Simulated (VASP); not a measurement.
Input of a VASP 6.6.1 run:

File INCAR:

```
PREC = Accurate
ENCUT = 520
EDIFF = 1E-6
ISMEAR = -1
SIGMA = 0.05
LREAL = Auto
LASPH = T
NELM = 100
ALGO = Normal
ISIF = 2
LWAVE = F
LCHARG = F
GGA = CA
NBANDS = 46
```

Contents of KPOINTS:

```
Automatic mesh
0
Gamma
  2 2 2
```

POSCAR

```
MgO
1.0
    0.0000000000      3.9800400000      3.9800400000
    3.9800400000      0.0000000000      3.9800400000
    3.9800400000      3.9800400000      0.0000000000
Mg O
8 8
Direct
   -0.0647857810      0.1463427503     -0.0227510276
   -0.0516954603      0.1476995206      0.4637516206
   -0.0428764535      0.6253580366     -0.0599868343
   -0.0724490206      0.6475186179      0.4552843690
    0.4582114753      0.1373353032     -0.0514567693
    0.4813645089      0.1385538839      0.4160636577
    0.4130737380      0.6615637029     -0.0330273063
    0.4383875539      0.6318026955      0.4731861991
    0.2141561391      0.3485768987      0.2010909438
    0.2167943036      0.3969683722      0.6953573331
    0.1844202571      0.8852423594      0.2096712596
    0.1680510749      0.8965362157      0.7161611441
    0.6964879750      0.3888780012      0.1870709842
    0.6788499613      0.4085009196      0.6974929900
    0.7169651561      0.8885714716      0.1748098009
    0.6835860946      0.9181566014      0.6899930654
```

Potentials or basis: VASP PAW LDA potentials, release 64 (Mg, O).

Command:

```bash
$ cat potpaw_LDA.64/Mg/POTCAR potpaw_LDA.64/O/POTCAR > POTCAR
$ mpirun -np 1 vasp_std > vasp.out
```

Predict the largest force.

3.706 eV/Å.

Predict the band gap on the k mesh.

6.25 eV, direct.

Stress tensor (GPa, compression positive):
```
35.99 -0.12 -0.73
-0.12 32.19  0.13
-0.73  0.13 35.83
```

Caveat: the k mesh is coarse (spacing up to 0.68 Å⁻¹), so the values aren't converged; the pressure on the cell as given is tens of GPa; forces of over 1 eV/Å show positions far from the minimum, so gaps and moduli don't describe the material at rest.

The LDA single point behind this (16 atoms in its input) needed 58 s of wall time on one MPI rank of AMD EPYC 9R45 (Zen 5). The host was shared with other jobs, which can slow a run.
